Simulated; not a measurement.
The cell is COD entry 1537612, as deposited and not checked against the literature; nothing was relaxed. It differs from other determinations.

Below is the log of a run of the program.

```
Y: projections on atomic orbitals take those of the free atom 1s2 2s2 2p6 3s2 3p6 3d10 4s2 4p6 4d1 5s2, of charge +0.00 (hamiltonian.pseudopotentials.projection_atoms)
Sb: projections on atomic orbitals take those of the free atom 1s2 2s2 2p6 3s2 3p6 3d10 4s2 4p6 4d10 5s2 5p3, of charge +0.00 (hamiltonian.pseudopotentials.projection_atoms)
LAPW: plane waves up to 7.202 Å⁻¹, error target 5.0e-4 eV per atom; small_component_spin mean_spin; Y in spheres of 1.508 Å, 27 of its electrons in bands, Dirac shells []; Sb in spheres of 1.587 Å, 23 of its electrons in bands, Dirac shells []
Engine: dft
Pseudopotentials: kind: all_electron
Pseudopotential: Y, LAPW, valence charge 27, Koelling and Harmon's equation, gaussian nucleus
Pseudopotential: Sb, LAPW, valence charge 23, Koelling and Harmon's equation, gaussian nucleus
Functional definition: PBE
  parameter kappa = 0.804
  parameter beta = 0.06672455060314922
  exchange = pbe_x(kappa = kappa, mu = beta*pi^2/3)
  correlation = pbe_c(beta = beta)
Crystal: 2 atoms, lattice volume = 59.294 Å³
Basis set: ecut = 197.61413710099603 eV, 339 PW (Γ), exchange–correlation at level 2
Bands: 30, of which v1, the nominal top of the filled ones, is band 25 counted from 1 (24 counted from 0)
Symmetry: 48 space group operations
Space group: Fm-3m (ITA 225), of the structure as read, at distance tolerance 3.9e-5 Å
k-points: 47 of 1000
Non-local potential: Y, projectors of the file, none
Non-local potential: Sb, projectors of the file, none
Initial density: superposition of atomic densities (chi_scale 0.1, normalization cell, long waves kept (reshape's long-wave potential 0.00 eV rms))
Initial wavefunctions: plane waves of lowest kinetic energy (no species holds an atomic orbital)
Functional: x = pbe(κ = 0.804, μ = 0.2195149727645171), c = pbe(β = 0.06672455060314922)
iter 1 solved again at ethr=1.10e-3 eV; its pass at ethr=1.00e-1 eV (dr2=5.50e-1 eV) is discarded
SCF iter   1: F=—  HF=-268489.986985 eV  |F-HF|=—  |Δ(HF+E_count)|=         —  Δρ=2.06e-2  dr2=5.50e-1  ethr=1.10e-3  ⟨swp⟩=2.2  Hψ=8410  notcnv=0
preconditioner: auto → none  [insulator: Δε(μ)=0.121 eV  Ē_g=7.122 eV  σ=0.030 eV  W_gap=0.59  n_scr=14 (ndim 8)  ℏωp=13.6 eV  f_vac=0.000  D(μ)=0.30/eV (n_scr^D=0)  ε∞_Penn≈4.7]
iter 2 solved again at ethr=2.18e-5 eV; its pass at ethr=1.10e-3 eV (dr2=1.09e-2 eV) is discarded
SCF iter   2: F=—  HF=-268489.871136 eV  |F-HF|=—  |Δ(HF+E_count)|=   1.16e-1  Δρ=5.22e-3  dr2=1.09e-2  ethr=2.18e-5  ⟨swp⟩=2.0  Hψ=7477  notcnv=0
SCF iter   3: F=—  HF=-268489.867565 eV  |F-HF|=—  |Δ(HF+E_count)|=         —  Δρ=3.77e-3  dr2=1.32e-2  ethr=2.18e-5  ⟨swp⟩=2.8  Hψ=4567  notcnv=0
the basis was enlarged: its passes take 291.0 KiB over the memory plan, 1 of 1 planned eigensolver slots
SCF iter   4: F=—  HF=-268489.870124 eV  |F-HF|=—  |Δ(HF+E_count)|=   2.56e-3  Δρ=5.52e-4  dr2=1.22e-4  ethr=2.18e-5  ⟨swp⟩=2.0  Hψ=4277  notcnv=0
SCF iter   5: F=—  HF=-268489.870249 eV  |F-HF|=—  |Δ(HF+E_count)|=   1.25e-4  Δρ=7.22e-5  dr2=2.07e-6  ethr=2.44e-7  ⟨swp⟩=3.0  Hψ=4424  notcnv=0
SCF iter   6: F=—  HF=-268489.870253 eV  |F-HF|=—  |Δ(HF+E_count)|=   3.91e-6  Δρ=1.21e-5  dr2=3.94e-8  ethr=4.13e-9  ⟨swp⟩=3.0  Hψ=4436  notcnv=0
SCF iter   7: F=-268489.870253 eV  HF=-268489.870253 eV  |F-HF|=8.96e-9  |Δ(HF+E_count)|=   1.70e-7  Δρ=2.56e-6  dr2=1.77e-9  ethr=7.87e-11  ⟨swp⟩=3.0  Hψ=4610  notcnv=0
SCF 1 converged in 7 iterations: F = -268489.870253 eV  dr2 = 1.77e-9
NSCF: frozen V_eff on 57 k-points
SCF converged after 7 iterations
Free energy (F): -268489.870253 eV
Harris-Foulkes:  -268489.870253 eV  (|F-HF|=8.96e-9)
Internal energy: -268489.868659 eV  (E = F + TS)
E sigma→0 (E₀):  -268489.869456 eV
Entropy (-TS):   -0.001595 eV (-0.797 meV/atom)
Fermi energy:    12.256115 eV
--- Per-component energies (eV) ---
  E_band       = -3934.830077
  E_kinetic    = 280873.307390
  E_xc         = -7630.147168
  E_electrostatic = -541733.028881  (all electrons and nuclei)
  E_smearing   = -0.001595  (= −TS)
  E_closure    = 0.000000  (closes the sum)
  E_atoms      = -268478.796381  (free atoms, spherical and without spin; not in F)
  Σ components = -268489.870253   (vs F -268489.870253, Δ=0.00e0)
  Basis errors (estimates in eV, not in F): energy 1.7e-4 per atom: plane waves 1.4e-4 (7.7e-5 summed), levels above the bands 4.9e-59, relativity 2.8e-8, radial functions 2.5e-5, core shells 2.4e-7; eigenvalues (radial functions only) 7.0e-7; not estimated: angular momenta, meshes, grids; target (lapw.basis_error) 5.0e-4; muffin-tin radii Y 1.508 Å, Sb 1.587 Å
--- Forces (eV/Å), atoms counted from 1 ---
  atom   1  Y      0.00000000    -0.00000000     0.00000000
  atom   2  Sb    -0.00000000    -0.00000000     0.00000000
  max |Σ_I F_I| component: 1.05e-30 eV/Å
--- Stress (GPa, compression-positive) ---
        0.428435      -0.000000      -0.000000
       -0.000000       0.428435      -0.000000
       -0.000000      -0.000000       0.428435
  P = ⅓ Tr σ = 0.4284 GPa (4.284 kbar)
--- Band table (eV; the first three rows and the last of 47) ---
  k-point 0: bands = ["-269.2055", "-269.2055", "-269.2055", "-133.8179", "-133.8179", "-133.8179", "-133.8070", "-133.8070", "-130.9939", "-83.9624", "-83.9624", "-83.9624", "-30.7038", "-15.8111", "-15.8111", "-15.7788", "-15.7788", "-15.7788", "-10.6671", "-10.6671", "-10.6671", "2.3351", "12.9061", "12.9061", "12.9061", "13.2823", "13.2823", "13.2823", "13.8683", "13.8683"]
  k-point 1: bands = ["-269.2055", "-269.2055", "-269.2055", "-133.8179", "-133.8179", "-133.8179", "-133.8070", "-133.8070", "-130.9939", "-83.9624", "-83.9624", "-83.9624", "-30.7034", "-15.8118", "-15.8118", "-15.7788", "-15.7785", "-15.7785", "-10.6767", "-10.6663", "-10.6663", "2.4389", "11.8758", "12.2342", "12.2342", "13.4671", "13.4671", "13.6926", "14.6289", "14.6289"]
  k-point 2: bands = ["-269.2055", "-269.2055", "-269.2055", "-133.8179", "-133.8179", "-133.8179", "-133.8070", "-133.8070", "-130.9939", "-83.9624", "-83.9624", "-83.9624", "-30.7021", "-15.8135", "-15.8135", "-15.7786", "-15.7778", "-15.7778", "-10.7016", "-10.6641", "-10.6641", "2.7329", "10.5119", "11.4615", "11.4615", "13.7960", "13.7960", "13.8983", "15.8605", "15.8605"]
  k-point 46: bands = ["-269.2055", "-269.2055", "-269.2055", "-133.8179", "-133.8179", "-133.8179", "-133.8070", "-133.8070", "-130.9939", "-83.9624", "-83.9624", "-83.9624", "-30.6978", "-15.8139", "-15.8088", "-15.7782", "-15.7759", "-15.7732", "-10.7308", "-10.7160", "-10.6926", "3.6738", "9.5888", "10.0147", "10.0590", "13.9459", "14.9356", "14.9990", "15.7390", "16.1317"]
--- Löwdin populations: 2 sites ---
  site symbol       q [e]
     0      Y     38.5087
     1     Sb     51.4469
  spilling = 0.000493 (of n_electrons = 90.000000)
```

The cell and starting positions:

```
CELL_PARAMETERS angstrom
0.00000 3.09500 3.09500
3.09500 0.00000 3.09500
3.09500 3.09500 0.00000
ATOMIC_POSITIONS crystal
Y 0.50000 0.50000 0.50000
Sb 0.00000 0.00000 0.00000
```

Parts of the input that the log doesn't repeat:

```yaml
  band_path:
    path:
      - [0.0, 0.0, 0.0]
      - [0.5, 0.0, 0.5]
      - [0.625, 0.25, 0.625]
      - [0.375, 0.375, 0.75]
      - [0.0, 0.0, 0.0]
      - [0.5, 0.5, 0.5]
      - [0.5, 0.25, 0.75]
      - [0.5, 0.0, 0.5]
    npoints: 8
output:
  forces: true
  stress: true
  eigenvalues: true
  fatbands: true
  populations: true
  dos: { projected: true, de: 0.2, e_range: [-14, 8] }
```

(1) Write the input that produced this log.

Results:

(1) 
```yaml
crystal:
  lattice:
    - [0.0, 3.095, 3.095]
    - [3.095, 0.0, 3.095]
    - [3.095, 3.095, 0.0]
  atoms:
    - { symbol: "Y", position: [0.5, 0.5, 0.5] }
    - { symbol: Sb, position: [0.0, 0.0, 0.0] }
kpoints:
  mp_grid: { grid: [10, 10, 10] }
  band_path:
    path:
      - [0.0, 0.0, 0.0]
      - [0.5, 0.0, 0.5]
      - [0.625, 0.25, 0.625]
      - [0.375, 0.375, 0.75]
      - [0.0, 0.0, 0.0]
      - [0.5, 0.5, 0.5]
      - [0.5, 0.25, 0.75]
      - [0.5, 0.0, 0.5]
    npoints: 8
scf:
  occupations: { method: fermi_dirac, width: 0.03 }
hamiltonian:
  xc: pbe
  pseudopotentials: { kind: all_electron, lapw: { basis_error: 0.0005 } }
output:
  forces: true
  stress: true
  eigenvalues: true
  fatbands: true
  populations: true
  dos: { projected: true, de: 0.2, e_range: [-14, 8] }
```
This is the input that was run; digits and keys that the log doesn't show could differ in an equivalent one.

Time and hardware: the run behind this (2 atoms in its input) took 24 s of wall time on one thread (processor not recorded). The program was a development build.
